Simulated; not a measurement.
CrTe2:

```xyz
3
Lattice="3.8633 0.0000 0.0000 -1.9316 3.3457 0.0000 0.0000 0.0000 6.1996" Properties=species:S:1:pos:R:3 pbc="T T T"
Te    1.9316    1.1152    4.6365
Te    0.0000    2.2305    1.5631
Cr    0.0000    0.0000    3.0998
```

The cell is a database's computed one.

Program: an electronic-structure code. Alike in all runs: potentials or basis all-electron LAPW, scalar-relativistic; cell as given; k mesh 8 × 8 × 5; smearing fermi-dirac 0.05 eV.

**Question.** Order these runs on this cell by their pressure, lowest first.
A. level r2SCAN; spin collinear, ferromagnetic start; cutoff (eV) 238; basis error allowed 0.002 eV/atom
B. level PBEsol; spin off; cutoff (eV) 238; basis error allowed 0.002 eV/atom
C. level LDA; spin collinear, ferromagnetic start; cutoff (eV) 239; basis error allowed 0.002 eV/atom
D. level PBEsol; spin collinear, ferromagnetic start; cutoff (eV) 258; basis error allowed 0.001 eV/atom

**Answer.** B (-8.1 GPa), C (-5.9 GPa), D (-3.8 GPa), A (0.0 GPa).

Caveats: a cell with one magnetic atom can't hold antiferromagnetic order, which such compounds often take (some runs); this functional lacks dispersion, which binds the layers, so the pressure and a relaxed spacing across them are unreliable (some runs).

Not every run made on this cell is shown here.

Wall-clock times with 3 atoms in the input: LDA band structure, 24 s; PBEsol single point (2 runs), 24 to 25 s each; r2SCAN band structure, 39 s. They ran on 4 threads of Arm Neoverse V1 or Intel Xeon at 2.5 GHz (Skylake/Cascade Lake). Each time covers all that its run computed. The hosts were shared, so the times are rough. The program was a development build.
